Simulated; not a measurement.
## Fe2As: balancing the decomposition

Level of theory: DFT PBE, scalar-relativistic, plane waves, PAW. All cells share a 420 eV cutoff and Γ-centred k meshes spaced about 0.3 Å⁻¹ or finer (0.25 for metals, 2π included). Spin is collinear.

Energies over the elements count from the elements' standard structures at the same level, with no fitted energy shifts.

All energies are static (0 K, no zero-point motion). The reference form of As is held partly by dispersion forces, which this level lacks. Another magnetic order may lie lower.

A trial structure of Fe2As (reached from: Mn2As type (P4/nmm); relaxed: space group P4/nmm (No. 129), a = 3.671 Å, c = 5.777 Å) has a formation energy of -0.061 eV/atom. At its composition the lowest mixture among the elements and 4 reference phases computed alike (others may be missing) consists of these:

```
      phase   source  ΔE_f (eV/atom)
 Fe (solid)  element          -0.002
FeAs (Pnma)      COD          -0.218
```

The lowest database cell of Fe (-0.002) lies slightly below the reference, hence the non-zero entry.

Problem. Write the balanced decomposition and find its energy per atom, per formula unit and per mole of formula units.

Solution. Balancing Fe and As gives Fe2As → Fe + FeAs. The left side holds 3 atoms, and the products take 1/3 (Fe) and 2/3 (FeAs) of them. The mixture therefore lies at 1/3 × (-0.002) + 2/3 × (-0.218) = -0.146 eV/atom. The reaction energy is -0.146 − (-0.061) = -0.085 eV/atom. Times 3 atoms that is -0.255 eV per Fe2As, and times 96.485 it is -25 kJ per mole of Fe2As. Decomposition is downhill, so the trial structure is unstable against this mixture.
